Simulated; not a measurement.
Crystal: B2W.

```
W B
1.0
     3.02000    0.00000    0.00000
    -1.51000    2.61540    0.00000
     0.00000    0.00000    3.05000
W B
1 2
Direct
  0.00000 0.00000 0.00000
  0.66667 0.33333 0.50000
  0.33333 0.66667 0.50000
```

| Property | Result |
| --- | --- |
| Program | unnamed code |
| Task | relaxation of cell and atoms |
| Functional | PBEsol |
| Potentials or basis | built-in PAW |
| Cutoff | 420 eV (not typed: the program's choice for these potentials) |
| k mesh | 10 × 10 × 9 |
| Occupations | fermi-dirac, width 0.05 eV |
| Spin | no spin polarisation |
| Hubbard terms | W d U = 1 eV |

At the start: volume 8.03 Å³/atom.

Task: Where does the relaxation end?

Result: It ends after 9 steps and the volume is 8.67 Å³/atom (+8.0 %); space group P6/mmm (No. 191, to 0.05 Å).

The path:
```csv
step,energy change (eV),largest force (eV/Å),volume (Å³)
1,0.0000,0.0000,24.09
2,-0.1953,0.0000,25.80
3,-0.2087,0.0000,25.99
4,-0.2189,0.0000,26.04
5,-0.2193,0.0000,26.02
6,-0.2193,0.0000,26.01
7,-0.2239,0.0000,26.01
8,-0.2239,0.0000,26.02
9,-0.2239,0.0000,26.02
```

Final structure:
```yaml
crystal:
  lattice:
    - [3.01372, 0.00000, 0.00000]
    - [-1.50686, 2.60996, 0.00000]
    - [0.00000, 0.00000, 3.30826]
  atoms:
    - { symbol: W, position: [0.00000, 0.00000, 0.00000] }
    - { symbol: B, position: [0.66667, 0.33333, 0.50000] }
    - { symbol: B, position: [0.33333, 0.66667, 0.50000] }
```

Caveat: the plane-wave basis is chosen anew once the cell has moved, so the energies of steps on either side of that aren't comparable; U without spin polarisation on a metal has little footing; the PAW data sets come from PBE, with cores solved anew for the run's functional, which leaves a small shift of forces and pressure; the U is typed as a test and isn't derived for this compound.

Run time: the PBEsol+U cell relaxation behind this (3 atoms in its input) took 14 s on 2 threads of Arm Neoverse V2, with a peak memory of 0.34 GiB. Command: `dft run input.yaml --threads 2 --pin off --max-ram 5632MiB --backend cpu --events-out ev --progress --plain --runs-dir out`. The host was shared, and the program was a development build.
